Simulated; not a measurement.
A series in volume scale on C

All results are calculated. Free energy against uniform scaling of the volume at fixed shape and fractions; periodic cell, basis, potentials, k mesh and filling as listed.

The cell before it is scaled or strained (space group Fmmm, No. 69):
```
cell vectors (Å)
   0.0000     2.1270     3.3480
   1.2280     0.0000     3.3480
   1.2280     2.1270     0.0000
atoms (fractions of the cell vectors)
C   0.16667  0.83333  0.16667
C   0.83333  0.16667  0.83333
```

Settings of every row: functional PBE; dispersion D3(BJ)+ATM; potentials PAW; wave cutoff 517.02 eV; density cutoff 2068.1 eV; k mesh 14x14x14; k shift 0x0x0; occupations fermi dirac; smearing width 0.1 eV; spin none.

Limits: a layered crystal: even scaling strains the bonds within the layers, so this curve is stiffer than the crystal under pressure; coarse k mesh, up to 40 meV an atom off.

| row | volume scale | V (Å³/atom) | pressure (GPa) | energy above lowest point (meV/atom) |
| --- | --- | --- | --- | --- |
| 1 | 0.92 | 8.045 | 33.43 | 76.8 |
| 2 | 0.9467 | 8.279 | 22.25 | 36.4 |
| 3 | 0.9733 | 8.511 | 12.31 | 11.4 |
| 4 | 1 | 8.745 | 3.56 | 0 |
| 5 | 1.0267 | 8.978 | -4.1 | 0.5 |
| 6 | 1.0533 | 9.211 | -10.81 | 11.5 |
| 7 | 1.08 | 9.444 | ? | ? |

Question: what pressure and energy above lowest point should row 7 give?

Worked fit of pressure. Take u = (V_r/V)^(2/3) − 1 with V_r = 8.628 Å³ an atom, which is twice the finite (Eulerian) strain; such expansions in the strain, on which the Birch-Murnaghan equation of state is built, carry the rest volume and the bulk modulus. The shown rows have u = 0.04775, 0.02791, 0.00914, -0.00894, -0.02616, -0.04265. Least squares give pressure = 7.815 + 484.16 × u + 1106.2 × u² GPa; a straight line predicts inner rows, each left out in turn, worse (root mean square 0.88 against 0.049 GPa). The rows lie off it by -0.03, 0.06, -0.02, -0.02, -0.01, 0.01 (root mean square 0.03 GPa). The pressure vanishes at u = -0.0168, or V = 8.85 Å³ an atom, and there the bulk modulus at fixed shape and fractions is B = −V dP/dV = (2/3)(1 + u) dP/du = 293 GPa. Letting shape and atoms relax would as a rule lower it, by much in layered, chain or molecular crystals. The withheld row has u = -0.05847, so the fit gives 7.815 + 484.16 × (-0.05847) + 1106.2 × (-0.05847)² = -16.71 GPa.

The calculation gave -16.69 GPa. The fit lies 0.02 GPa (0.04 % of the column's range) below it; its largest miss of a shown row is 0.06 GPa. This row lies beyond the range of the fit.

Worked fit of energy above lowest point. Take u = (V_r/V)^(2/3) − 1 with V_r = 8.628 Å³ an atom, which is twice the finite (Eulerian) strain; such expansions in the strain, on which the Birch-Murnaghan equation of state is built, carry the rest volume and the bulk modulus. The shown rows have u = 0.04775, 0.02791, 0.00914, -0.00894, -0.02616, -0.04265. Least squares give energy above lowest point = 4.14 + 627.9 × u + 18746 × u² meV/atom; a straight line predicts inner rows, each left out in turn, worse (root mean square 15 against 0.11 meV/atom). The rows lie off it by -0.1, 0.1, 0.0, 0.0, 0.0, 0.0. Its lowest point lies at u = -0.0167, or V = 8.849 Å³ an atom, and the curvature there gives the bulk modulus at fixed shape and fractions, B = (4/9)(1 + u)² E″(u)/V = 292 GPa. Letting shape and atoms relax would as a rule lower it, by much in layered, chain or molecular crystals. The withheld row has u = -0.05847, so the fit gives 4.14 + 627.9 × (-0.05847) + 18746 × (-0.05847)² = 31.5 meV/atom.

The calculation gave 31.6 meV/atom. The fit lies 0.1 meV/atom (0.13 % of the column's range) below it, one unit of the last digit. This row lies beyond the range of the fit.

Time and hardware: 7 timed runs behind this (inputs of 2 atoms) needed 4.6 to 5.7 s of wall time each (median 4.8 s), on one thread of Intel Xeon at 2.3 GHz. The hosts were shared, and the program was a development build.
